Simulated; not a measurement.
CsAu (Pm-3m) from a database structure at its r2SCAN geometry, run at 3 levels of theory. No magnetic order and no zero-point or thermal motion.

The PBE+SOC input:
```yaml
crystal:
  lattice:
    - [4.2766687679, 0.0, 0.0]
    - [0.0, 4.2766687679, 0.0]
    - [0.0, 0.0, 4.2766687679]
  atoms:
    - { symbol: Cs, position: [0.0, 0.0, 0.0] }
    - { symbol: Au, position: [0.5, 0.5, 0.5] }
kpoints:
  mp_grid: { grid: [6, 6, 6] }
  band_path:
    path:
      - [0.0, 0.0, 0.0]
      - [0.0, 0.5, 0.0]
      - [0.5, 0.5, 0.0]
      - [0.5, 0.5, 0.5]
      - [0.0, 0.0, 0.5]
    npoints: 1
hamiltonian:
  xc: pbe
scf:
  occupations: { method: fermi_dirac, width: 0.02 }
  n_extra_bands: 8
magnetization:
  noncollinear: true
  spin_orbit: true
output:
  forces: true
  stress: true
  eigenvalues: true
```

Main results, then, where recorded, the levels near the gap in eV from the Fermi energy (columns number the bands from 0), one row a point of the path (Γ, X, M, R, X):
```
Crystal: 2 atoms, lattice volume = 78.220 Å³
Symmetry: 48 space group operations + 48 with time reversal
Magnetic group: BNS 221.93 (UNI 1595)
```
```
Basis set: ecut = 420 eV, 1551 PW (Γ)
k-points: 20 of 216
SCF 1 converged in 10 iterations: F = -18862.329140 eV  dr2 = 5.61e-9
Free energy (F): -18862.329140 eV
Fermi energy:    7.430478 eV
--- Stress (GPa, compression-positive) ---
        0.726988       0.000000       0.000000
        0.000000       0.726988       0.000000
        0.000000       0.000000       0.726988
  P = ⅓ Tr σ = 0.7270 GPa (7.270 kbar)
```
```tsv
band_20	band_21	band_22	band_23	band_24	band_25	band_26	band_27	band_28	band_29	band_30	band_31	band_32	band_33
-3.450	-3.450	-2.226	-2.226	-2.226	-2.226	-1.965	-1.965	3.613	3.613	3.613	3.613	5.027	5.027
-2.146	-2.146	-2.098	-2.098	-1.936	-1.936	-1.279	-1.279	0.490	0.490	3.597	3.597	3.792	3.792
-2.523	-2.523	-2.212	-2.212	-1.905	-1.905	-1.476	-1.476	2.831	2.831	3.158	3.158	4.045	4.045
-2.023	-2.023	-1.797	-1.797	-1.797	-1.797	-0.468	-0.468	0.764	0.764	1.304	1.304	1.304	1.304
-2.146	-2.146	-2.098	-2.098	-1.936	-1.936	-1.279	-1.279	0.490	0.490	3.597	3.597	3.792	3.792
```

PBE+SOC gives an indirect gap of 0.96 eV, from R to X; the least direct gap is 1.23 eV at R.

r2SCAN. Against the first input these blocks differ (the band path and keys that only write files left aside):
```yaml
hamiltonian:
  xc: r2scan
scf:
  occupations: { method: fixed }
  n_extra_bands: 4
```
(magnetization left out)

```
Basis set: ecut = 500 eV, 1935 PW (Γ)
k-points: 20 of 216
SCF 1 converged in 6 iterations: F = -18850.151088 eV  dr2 = 7.77e-8
Free energy (F): -18850.151088 eV
Fermi energy:    6.785759 eV
--- Stress (GPa, compression-positive) ---
       -0.013323       0.000000       0.000000
        0.000000      -0.013323       0.000000
        0.000000       0.000000      -0.013323
  P = ⅓ Tr σ = -0.0133 GPa (-0.133 kbar)
```
```tsv
band_10	band_11	band_12	band_13	band_14	band_15	band_16
-2.570	-2.171	-2.171	-2.171	4.358	4.358	6.847
-2.156	-2.156	-2.142	-0.908	1.320	4.348	4.844
-2.326	-2.326	-1.952	-1.146	3.843	3.843	4.862
-2.157	-1.943	-1.943	0.000	1.883	1.883	1.883
-2.156	-2.156	-2.142	-0.908	1.320	4.348	4.844
```

r2SCAN gives an indirect gap of 1.32 eV, from R to X; the least direct gap is 1.88 eV at R. The mean stress is close to zero (-0.01 GPa).

PBE0. Against the first input these blocks differ (the band path and keys that only write files left aside):
```yaml
kpoints:
  mp_grid: { grid: [4, 4, 4] }
hamiltonian:
  xc: pbe0
scf:
  occupations: { method: fixed }
  n_extra_bands: 4
```
(magnetization left out)

```
Basis set: ecut = 420 eV, 1551 PW (Γ)
k-points: 10 of 64
SCF 1 stopped early in 3 iterations: F = -18820.712228 eV  dr2 = 2.55e-5
SCF 2 stopped early in 6 iterations: F = -18824.611626 eV  dr2 = 1.51e-6
hybrid outer 1: dexx = +7.973e-3 eV, tail = 3.38e-5 eV
SCF 3 converged in 4 iterations: F = -18824.611804 eV  dr2 = 6.72e-10
hybrid outer 2: dexx = +5.205e-7 eV, tail = 1.79e-8 eV, Δε = 2.48e-3 eV
Free energy (F): -18824.611804 eV
Fermi energy:    6.650881 eV
--- Stress (GPa, compression-positive) ---
        0.857311       0.000000       0.000000
        0.000000       0.857311       0.000000
        0.000000       0.000000       0.857311
  P = ⅓ Tr σ = 0.8573 GPa (8.573 kbar)
```
```tsv
band_10	band_11	band_12	band_13	band_14	band_15	band_16
-3.572	-3.246	-3.246	-3.246	5.058	5.058	7.685
-3.222	-3.222	-3.215	-1.215	1.779	5.060	5.568
-3.407	-3.407	-3.011	-1.543	4.483	4.483	5.507
-3.219	-3.002	-3.002	0.000	2.438	2.438	2.438
-3.222	-3.222	-3.215	-1.215	1.779	5.060	5.568
```

PBE0 gives an indirect gap of 1.78 eV, from R to X; the least direct gap is 2.44 eV at R. At this geometry PBE0 finds +0.9 GPa, compression counted positive: its own equilibrium volume is larger. The stress of a hybrid is loosely converged here.

The hybrids run on coarser meshes, which limits their stresses and small splittings of levels.

Totals of different functionals, or with and without spin-orbit coupling, can't be compared.

Only the levels marked +SOC include spin-orbit coupling.

Run times: 6 timed runs behind this (inputs of 2 atoms) took 1.5 to 31 s of wall time each (median 6.3 s), on 2 threads of Arm Neoverse N1 or Arm Neoverse V2. Of these: PBE band structure, 1.5 s; r2SCAN single point, 2.4 s; PBE relaxation, 5.5 s; r2SCAN relaxation, 8 s; PBE0 single point, 31 s. Launch command: `dft run input.yaml --threads 2 --pin off --max-ram 2211MiB --backend cpu --events-out ev --progress --plain --runs-dir out`. This isn't a like-for-like benchmark. The hosts were shared, and the program was a development build.
